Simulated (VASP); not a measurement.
# BaO2 (I4/mmm) in VASP: notebook

Aim: see how the results for BaO2 move with the level of theory and the settings. Levels: BLYP+D3(BJ), BLYP+D4, BLYP, LDA. Tasks: relaxation of cell and atoms, single point.

All numbers are computed with VASP 6.6.1; they aren't measurements. Logs are shortened: lines on timing, memory, paths and dates and some standing lists are left out, and cuts for length are marked.

## (1) Starting point

It takes space group I4/mmm (No. 139, tetragonal). Conventional cell: a = 3.802 Å, b = 3.802 Å, c = 6.779 Å, α = 90.00°, β = 90.00°, γ = 90.00°. Around Ba (site symmetry 4/mmm) lie 10 O at 2.65 to 2.79 Å. O (site symmetry 4mm) is surrounded by 1 O at 1.48 Å.

## (2) Relaxation of cell and atoms, BLYP+D3(BJ)

File INCAR:

```
SYSTEM = BaO2
PREC = Accurate
ENCUT = 600
EDIFF = 1E-6
ISMEAR = -1
SIGMA = 0.05
LREAL = .FALSE.
LASPH = .TRUE.
NELM = 80
ALGO = Fast
ISIF = 3
LWAVE = .FALSE.
LCHARG = .FALSE.
GGA = B5
ALDAX = 1.0
AGGAX = 1.0
AGGAC = 1.0
ALDAC = 0.0
IVDW = 12
VDW_S6 = 1.0
VDW_S8 = 2.6996
VDW_A1 = 0.4298
VDW_A2 = 4.2359
IBRION = 2
NSW = 40
EDIFFG = -0.005
```

File KPOINTS:

```
regular mesh
0
G
  10 10 10
  0 0 0
```

File POSCAR:

```
BaO2
1.0
   -1.9008000000      1.9008000000      3.3893000000
    1.9008000000     -1.9008000000      3.3893000000
    1.9008000000      1.9008000000     -3.3893000000
Ba O
1 2
Direct
    0.0000000000      0.0000000000      0.0000000000
    0.6093000000      0.6093000000      0.0000000000
    0.3907000000      0.3907000000      0.0000000000
```

Potentials or basis: VASP PAW PBE potentials, release 64 (Ba_sv, O).

Run with:

```sh
$ cat potpaw_PBE.64/Ba_sv/POTCAR potpaw_PBE.64/O/POTCAR > POTCAR
$ mpirun -np 1 vasp_std > vasp.out
```

OUTCAR:

```text
SYSTEM = BaO2
   PREC = Accurate
   ENCUT = 600
   EDIFF = 1E-6
   ISMEAR = -1
   LREAL = .FALSE.
   LASPH = .TRUE.
   NELM = 80
   ISIF = 3
   GGA = B5
   IVDW = 12
   IBRION = 2
   NSW = 40
   EDIFFG = -0.005
 IVDW          = 12

 ion  position               nearest neighbor table
   1  0.000  0.000  0.000-   2 2.65   3 2.65   2 2.79   2 2.79   2 2.79   3 2.79   3 2.79   3 2.79
                             2 2.79   3 2.79
   2  0.609  0.609  0.000-   3 1.48   1 2.65   1 2.79   1 2.79   1 2.79   1 2.79
   3  0.391  0.391  0.000-   2 1.48   1 2.65   1 2.79   1 2.79   1 2.79   1 2.79

  LATTYP: Found a body centered tetragonal cell.
 ALAT       =     3.8016000000
 C/A-ratio  =     1.7830913300

  Lattice vectors:

 A1 = (  -1.9008000000,   1.9008000000,   3.3893000000)
 A2 = (   1.9008000000,  -1.9008000000,   3.3893000000)
 A3 = (   1.9008000000,   1.9008000000,  -3.3893000000)

Analysis of symmetry for initial positions (statically):
=====================================================================
 Subroutine PRICEL returns:
 Original cell was already a primitive cell.

 Routine SETGRP: Setting up the symmetry group for a
 body centered tetragonal supercell.

 Subroutine GETGRP returns: Found 16 space group operations
 (whereof 16 operations were pure point group operations)
 out of a pool of 16 trial point group operations.

The static configuration has the point symmetry D_4h.

Analysis of symmetry for dynamics (positions and initial velocities):
=====================================================================
 Subroutine PRICEL returns:
 Original cell was already a primitive cell.

 Routine SETGRP: Setting up the symmetry group for a
 body centered tetragonal supercell.

 Subroutine GETGRP returns: Found 16 space group operations
 (whereof 16 operations were pure point group operations)
 out of a pool of 16 trial point group operations.

The dynamic configuration has the point symmetry D_4h.

 Subroutine INISYM returns: Found 16 space group operations
 (whereof 16 operations are pure point group operations),
 and found     1 'primitive' translations

----------------------------------------------------------------------------------------

                                     Primitive cell

  volume of cell :      48.9827

  direct lattice vectors                    reciprocal lattice vectors
    -1.900800000  1.900800000  3.389300000     0.000000000  0.263047138  0.147523087
     1.900800000 -1.900800000  3.389300000     0.263047138  0.000000000  0.147523087
     1.900800000  1.900800000 -3.389300000     0.263047138  0.263047138  0.000000000

  length of vectors
     4.325902885  4.325902885  4.325902885     0.301590547  0.301590547  0.372004830

  position of ions in fractional coordinates (direct lattice)
     0.000000000  0.000000000  0.000000000
     0.609300000  0.609300000  0.000000000
     0.390700000  0.390700000  0.000000000

  ion indices of the primitive-cell ions
   primitive index   ion index
                 1           1
                 2           2
                 3           3

----------------------------------------------------------------------------------------

 KPOINTS: regular mesh

Automatic generation of k-mesh.
 Grid dimensions read from file:
 generate k-points for:   10   10   10

 Generating k-lattice:

  Cartesian coordinates                     Fractional coordinates (reciprocal lattice)
     0.000000000  0.026304714  0.014752309     0.100000000  0.000000000 -0.000000000
     0.026304714  0.000000000  0.014752309     0.000000000  0.100000000 -0.000000000
     0.026304714  0.026304714  0.000000000     0.000000000  0.000000000  0.100000000

  Length of vectors
     0.030159055  0.030159055  0.037200483

  Shift w.r.t. Gamma in fractional coordinates (k-lattice)
     0.000000000  0.000000000  0.000000000

 Subroutine IBZKPT returns following result:
 ===========================================

 Found    102 irreducible k-points:

 Following reciprocal coordinates:
            Coordinates               Weight
  0.000000  0.000000  0.000000      1.000000
  0.100000  0.000000  0.000000      8.000000
  0.200000  0.000000  0.000000      8.000000
  0.300000  0.000000 -0.000000      8.000000
  0.400000 -0.000000  0.000000      8.000000
  0.500000  0.000000  0.000000      4.000000
[... 16 lines left out ...]
  0.300000  0.300000 -0.000000      8.000000
  0.400000  0.300000 -0.000000     16.000000
 [... further k-points ...]
   k-points           NKPTS =    102   k-points in BZ     NKDIM =    102   number of bands    NBANDS=     15
   number of dos      NEDOS =    301   number of ions     NIONS =      3
   total plane-waves  NPLWV =  46656
   dimension x,y,z NGX =    36 NGY =   36 NGZ =   36
   dimension x,y,z NGXF=    72 NGYF=   72 NGZF=   72
   ions per type =               1   2
   NGX,Y,Z   is equivalent  to a cutoff of  13.83, 13.83, 13.83 a.u.
   NGXF,Y,Z  is equivalent  to a cutoff of  27.67, 27.67, 27.67 a.u.
 SYSTEM =  BaO2
   PREC   = accura    normal or accurate (medium, high low for compatibility)
   ISTART =      0    job   : 0-new  1-cont  2-samecut
   ICHARG =      2    charge: 1-file 2-atom 10-const
   ISPIN  =      1    spin polarized calculation?
   LNONCOLLINEAR =      F non collinear calculations
   LSORBIT =      F    spin-orbit coupling
   LASPH  =      T    aspherical Exc in radial PAW
   ENCUT  =  600.0 eV  44.10 Ry    6.64 a.u.   8.64  8.64  8.64*2*pi/ulx,y,z
   NELM   =     80;   NELMIN=  2; NELMDL= -5     # of ELM steps
   EDIFF  = 0.1E-05   stopping-criterion for ELM
   LREAL  =      F    real-space projection
   EDIFFG = -.5E-02   stopping-criterion for IOM
   NSW    =     40    number of steps for IOM
   IBRION =      2    ionic relax: 0-MD 1-quasi-New 2-CG
   NFREE  =      1    steps in history (QN), initial steepest desc. (CG)
   ISIF   =      3    stress and relaxation
   ISYM   =      2    0-nonsym 1-usesym 2-fastsym
   POTIM  = 0.5000    time-step for ionic-motion
   TEBEG  =    0.0;   TEEND  =   0.0 temperature during run
   PSTRESS=    0.0 pullay stress
   NELECT =      22.0000    total number of electrons
   NUPDOWN=      -1.0000    fix difference up-down
   EMIN   =  10.00;   EMAX   =-10.00  energy-range for DOS
   EFERMI =   0.00;   METHOD = LEGACY
   ISMEAR =    -1;   SIGMA  =   0.05  broadening in eV -4-tet -1-fermi 0-gaus
   EFERMI_NEDOS =   21; number of points for ismear=-14 and -15
   IALGO  =     68    algorithm
   IMIX   =      4    mixing-type and parameters
     AMIX     =   0.40;   BMIX     =  1.00
     AMIX_MAG =   1.60;   BMIX_MAG =  1.00
  volume/ion in A,a.u.               =      16.33       110.18
  Fermi-wavevector in a.u.,A,eV,Ry     =   1.253723  2.369192 21.385913  1.571820
  Thomas-Fermi vector in A             =   2.387562
   LORBIT       =      0    0 simple, 1 ext, 2 COOP (PROOUT), +10 PAW based schemes
   GGA     = B5    functional components
   LHFCALC =     F    Hartree Fock is set to
   AEXX    =    0.0000 exact exchange contribution
   IVDW    =    12    specifies the selected vdW correction
   LEPSILON=     F    determine dielectric tensor
   LRPA    =     F    only Hartree local field effects (RPA)
 conjugate gradient relaxation of ions
 non-spin polarized calculation
 RMM-DIIS sequential band-by-band and
  energy-cutoff  :      600.00
  volume of cell :       48.98
 maximum number of plane-waves:      1661
   NGX = 17   NGY = 17   NGZ = 17

--------------------------------------- Ionic step        1  -------------------------------------------

 number of electron      21.9999998 magnetization

 Free energy of the ion-electron system (eV)
  ---------------------------------------------------
  ext. energy  EPLUGINS =         0.00000000
  ---------------------------------------------------
  free energy    TOTEN  =       -16.40558695 eV

  energy without entropy =      -16.40558695  energy(sigma->0) =      -16.40558695

------------------------ aborting loop because EDIFF is reached ----------------------------------------

 Edisp (eV)   -1.31057

 E8    (eV) :    -1.0004

  FORCE on cell =-STRESS in cart. coord.  units (eV):
  Direction    XX          YY          ZZ          XY          YZ          ZX
  --------------------------------------------------------------------------------------
  -------------------------------------------------------------------------------------
  Total       1.17110     1.17110     2.35010     0.00000     0.00000     0.00000
  in kB      38.30564    38.30564    76.86951     0.00000     0.00000     0.00000
  external pressure =       51.16 kB  Pullay stress =        0.00 kB
[... 100 lines left out ...]
  FREE ENERGIE OF THE ION-ELECTRON SYSTEM (eV)
  ---------------------------------------------------
  free  energy   TOTEN  =       -17.7540834340 eV

  energy  without entropy=      -17.7540834339  energy(sigma->0) =      -17.75408343

[... ionic steps 4 to 13 ...]

--------------------------------------- Ionic step       14  -------------------------------------------

 number of electron      22.0000002 magnetization

------------------------ aborting loop because EDIFF is reached ----------------------------------------

 Edisp (eV)   -1.24451

 E8    (eV) :    -0.9504
[... 71 lines left out ...]
  energy  without entropy=      -17.7629642965  energy(sigma->0) =      -17.76296430

--------------------------------------- Ionic step       16  -------------------------------------------

 number of electron      22.0000002 magnetization

 Free energy of the ion-electron system (eV)
  ---------------------------------------------------
  ext. energy  EPLUGINS =         0.00000000
  ---------------------------------------------------
  free energy    TOTEN  =       -16.51904962 eV

  energy without entropy =      -16.51904962  energy(sigma->0) =      -16.51904962

 E-fermi :   3.5612     XC(G=0):  -9.3050

 val. band max:        2.4151259167   @ k =   0.5000   0.5000   0.5000
 cond. band min:       4.9196564515   @ k =   0.5000   0.5000   0.5000
 fundamental gap:      2.5045305348
 Fermi energy:         3.5612249996

 k-point     1 :       0.0000    0.0000    0.0000
  band No.  band energies     occupation
      1     -23.8108      2.00000
      2     -17.5205      2.00000
      3     -11.8344      2.00000
      4      -8.6453      2.00000
      5      -8.5890      2.00000
      6      -8.5890      2.00000
      7      -3.4013      2.00000
      8      -0.7214      2.00000
      9      -0.7214      2.00000
     10       1.3696      2.00000
     11       1.3696      2.00000
     12       5.9468      0.00000
     13       7.0366      0.00000
     14       7.1904      0.00000
     15       9.6209      0.00000
[... 397 lines left out ...]
 k-point    24 :       0.4000    0.3000   -0.0000
  band No.  band energies     occupation
      1     -23.5483      2.00000
      2     -17.7509      2.00000
      3     -12.1286      2.00000
      4      -9.4133      2.00000
      5      -9.0041      2.00000
      6      -8.6947      2.00000
      7      -2.3777      2.00000
      8      -1.2371      2.00000
      9      -0.7605      2.00000
     10       1.3179      2.00000
     11       1.9610      2.00000
     12       5.8565      0.00000
     13       8.3537      0.00000
     14       9.1788      0.00000
     15       9.7668      0.00000

 [... further k-points ...]

------------------------ aborting loop because EDIFF is reached ----------------------------------------

 Edisp (eV)   -1.24392

 E8    (eV) :    -0.9500

  FORCE on cell =-STRESS in cart. coord.  units (eV):
  Direction    XX          YY          ZZ          XY          YZ          ZX
  --------------------------------------------------------------------------------------
  -------------------------------------------------------------------------------------
  Total      -0.00537    -0.00537     0.00305     0.00000    -0.00000     0.00000
  in kB      -0.16662    -0.16662     0.09450     0.00000    -0.00000     0.00000
  external pressure =       -0.08 kB  Pullay stress =        0.00 kB
[... 18 lines left out ...]
  FREE ENERGIE OF THE ION-ELECTRON SYSTEM (eV)
  ---------------------------------------------------
  free  energy   TOTEN  =       -17.7629698443 eV

  energy  without entropy=      -17.7629698443  energy(sigma->0) =      -17.76296984

 reached required accuracy - stopping structural energy minimisation
```

Run time: 10 min. Hardware: 1 thread of Intel Xeon Platinum 8488C (Sapphire Rapids), shared host; peak memory 0.3 GiB.

Results:

```yaml
Free_energy: -17.7630 eV
Relaxed_volume: 17.22 Å³/atom
Relaxed_cell: a = 4.413 Å, b = 4.413 Å, c = 4.413 Å, α = 128.14°, β = 128.14°, γ = 76.40°
Space_group_after_relaxing_to_0.05_Å: I4/mmm (No. 139)
Energy_gained_by_relaxing: 15.6 meV/atom
Ionic_steps: 16
Pressure_after_relaxing: 0.0 GPa
Largest_force_after_relaxing: 0.004 eV/Å
Band_gap_on_the_k_mesh: 2.50 eV, direct
Dispersion_energy_per_atom: -0.415 eV
```

Forces on the atoms (eV/Å):
```
Ba   0.000  0.000  0.000
O    0.000  0.000 -0.004
O    0.000  0.000  0.004
```

The path:
```tsv
step	energy change (eV)	largest force (eV/Å)	pressure (GPa)	volume (Å³)
1	0.0000	0.7927	5.12	48.98
2	0.0286	1.4777	-3.06	52.77
3	-0.0379	0.3593	1.23	50.52
4	-0.0464	0.0346	-0.27	51.80
5	-0.0465	0.0639	-0.15	51.69
6	-0.0466	0.0424	0.16	51.56
7	-0.0467	0.0097	0.06	51.60
8	-0.0468	0.0064	0.06	51.60
9	-0.0468	0.0128	0.05	51.60
10	-0.0468	0.0143	0.05	51.60
11	-0.0468	0.0135	0.05	51.60
12	-0.0468	0.0127	0.05	51.60
13	-0.0468	0.0099	0.02	51.63
14	-0.0468	0.0034	0.02	51.62
15	-0.0468	0.0016	0.03	51.62
16	-0.0468	0.0037	-0.01	51.65
```

Final structure:
```yaml
crystal:
  lattice:
    - [-1.92963, 1.92963, 3.46770]
    - [1.92963, -1.92963, 3.46770]
    - [1.92963, 1.92963, -3.46770]
  atoms:
    - { symbol: Ba, position: [0.00000, 0.00000, 0.00000] }
    - { symbol: O, position: [0.60991, 0.60991, 0.00000] }
    - { symbol: O, position: [0.39009, 0.39009, 0.00000] }
```

Caveat: the PAW data sets were made with another functional, which shifts forces and pressure a little; spin-orbit coupling is left out, which moves the levels of the heavy elements.

## (3) Relaxation of cell and atoms, BLYP+D4

File INCAR:

```
SYSTEM = BaO2
PREC = Accurate ; ENCUT = 600
EDIFF = 1E-7 ; ISMEAR = -1
SIGMA = 0.05 ; LREAL = .False.
LASPH = .True. ; NELM = 60
ALGO = Normal ; ISIF = 3
LWAVE = .False. ; LCHARG = .False.
GGA = B5 ; ALDAX = 1.0
AGGAX = 1.0 ; AGGAC = 1.0
ALDAC = 0.0 ; IVDW = 13
VDW_S6 = 1.0 ; VDW_S8 = 2.34076671
VDW_A1 = 0.44488865 ; VDW_A2 = 4.0933009
IBRION = 2 ; NSW = 40
EDIFFG = -0.01
```

File KPOINTS:

```
regular mesh
0
Gamma
  10 10 10
  0 0 0
```

POSCAR is that of step 2.

Potentials or basis: VASP PAW PBE potentials, release 64 (Ba_sv, O).

Run with:

```sh
$ cat potpaw_PBE.64/Ba_sv/POTCAR potpaw_PBE.64/O/POTCAR > POTCAR
$ mpirun -np 1 vasp_std > vasp.out
```

Run time: 7.7 min. Hardware: 1 thread of Intel Xeon Platinum 8488C (Sapphire Rapids), shared host; peak memory 0.28 GiB.

Results (log left out):

- Free energy: -17.4134 eV
- Relaxed volume: 17.44 Å³/atom
- Relaxed cell: a = 4.433 Å, b = 4.433 Å, c = 4.433 Å, α = 128.17°, β = 128.17°, γ = 76.35°
- Space group after relaxing (to 0.05 Å): I4/mmm (No. 139)
- Energy gained by relaxing: 22.2 meV/atom
- Ionic steps: 10
- Pressure after relaxing: 0.0 GPa
- Band gap on the k mesh: 2.51 eV, direct
- Dispersion energy per atom: -0.294 eV

Step by step:
| step | energy change (eV) | largest force (eV/Å) | pressure (GPa) | volume (Å³) |
| --- | --- | --- | --- | --- |
| 1 | 0.0000 | 0.8380 | 6.23 | 48.98 |
| 2 | 0.0223 | 1.5607 | -3.26 | 53.61 |
| 3 | -0.0531 | 0.4629 | 1.39 | 50.96 |
| 4 | -0.0661 | 0.0179 | -0.32 | 52.56 |
| 5 | -0.0663 | 0.0665 | -0.16 | 52.39 |
| 6 | -0.0665 | 0.0335 | 0.14 | 52.25 |
| 7 | -0.0665 | 0.0180 | 0.09 | 52.27 |
| 8 | -0.0667 | 0.0087 | 0.08 | 52.27 |
| 9 | -0.0667 | 0.0149 | 0.07 | 52.27 |
| 10 | -0.0667 | 0.0008 | 0.02 | 52.32 |

Final structure:
```
Ba O
1.0
    -1.93734    1.93734    3.48501
     1.93734   -1.93734    3.48501
     1.93734    1.93734   -3.48501
Ba O
1 2
Direct
  0.00000 0.00000 0.00000
  0.60964 0.60964 0.00000
  0.39036 0.39036 0.00000
```

Levels at points of the mesh, in eV from the valence-band top:
```csv
k point,band 9,band 10,band 11,band 12,band 13,band 14
"(0.00, 0.00, 0.00)",-3.12,-1.02,-1.02,3.52,4.56,4.70
"(0.50, 0.00, 0.00)",-4.08,-0.41,-0.28,2.85,5.03,5.94
"(0.50, 0.50, 0.00)",-2.85,-1.99,-0.23,4.30,6.24,6.50
"(0.50, 0.50, 0.50)",-3.17,0.00,0.00,2.51,3.83,5.85
```

Caveat: the PAW data sets were made with another functional, which shifts forces and pressure a little; spin-orbit coupling is left out, which moves the levels of the heavy elements. Zero-point motion and thermal expansion aren't in these numbers.

(Continued in part 2 of 2.)
